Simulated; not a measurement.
This input for EuCd2P2 was spoiled on purpose:

```yaml
crystal:
  lattice:
    - [4.335015536171, 0.0, 0.0]
    - [-2.167507768086, 3.754233580125, 0.0]
    - [0.0, 0.0, 7.1151081296]
  atoms:
    - { symbol: Cd, position: [0.6666666666667, 0.3333333333333, 0.3618168436] }
    - { symbol: Cd, position: [0.3333333333333, 0.6666666666667, 0.6381831564] }
    - { symbol: Eu, position: [0.0, 0.0, 0.0], spin: 7.0 }
    - { symbol: P, position: [0.6666666666667, 0.3333333333333, 0.7529606464] }
    - { symbol: P, position: [0.3333333333333, 0.6666666666667, 0.2470393536] }
basis:
  ecutwfc: 500
  ecutrho_ratio: 4
kpoints:
  mp_grid: { grid: [8, 8, 4] }
hamiltonian:
  xc: r2scan
  pseudopotentials: { kind: nc }
scf:
  occupations: { method: gaussian, width: 0.05 }
  max_iter: 60
output:
  forces: true
  stress: true
magnetization:
  spin_polarized: true
  spin_orbit: true
```

Launched as:
```sh
dft run input.yaml --threads 4 --pin off --max-ram 7168MiB --backend cpu --events-out ev --progress --plain --runs-dir out
```

**Question.** What is wrong with it?

**Answer.** Spin-orbit coupling on scalar files. Against the sound input: magnetization: {"spin_polarized": true} → {"spin_polarized": true, "spin_orbit": true}; hamiltonian.pseudopotentials: {"kind": "nc"} (the cap on iterations is only a precaution).

What the program printed:

```
Error: 2 input errors — fix all and re-run
  1. inconsistent input (magnetization.spin_orbit, magnetization.noncollinear): true requires noncollinear: true — spin–orbit coupling acts on 2-spinor wavefunctions; set both flags
  2. inconsistent input (magnetization.spin_orbit, hamiltonian.pseudopotentials.kind): true requires a fully-relativistic hamiltonian.pseudopotentials.kind (nc_fr or paw_fr), or kind: all_electron without datasets and paw, which then solves Dirac's equation on LAPW. paw_fr resolves this project's PAW files (source: dft) by j as it reads them
```

The input was refused before any iteration. Cost: 0.02 s on 4 threads of Arm Neoverse V1, with other jobs on the host, peak memory 0.031 GiB. The run before the change (r²SCAN, 500 eV, 8×8×4 mesh) gave:

| run | P (GPa) | gap on the mesh (eV) | cell moment (μB) | largest force component (eV/Å) |
| --- | --- | --- | --- | --- |
| sound | 0.0 | 0.04 | 7.00 | 0.008 |

The chain of runs began from a structure of the Materials Project database, expanded in volume; all values here are this work's own. Such entries can be computed or ordered models and not known phases.

Of that run: Semilocal functionals without a U place occupied f levels too high and empty ones too low, so gaps that touch them come out too small. The run wasn't fully tested for a lower electronic state. Only parallel moments were tried, so the real magnetic order may be another.
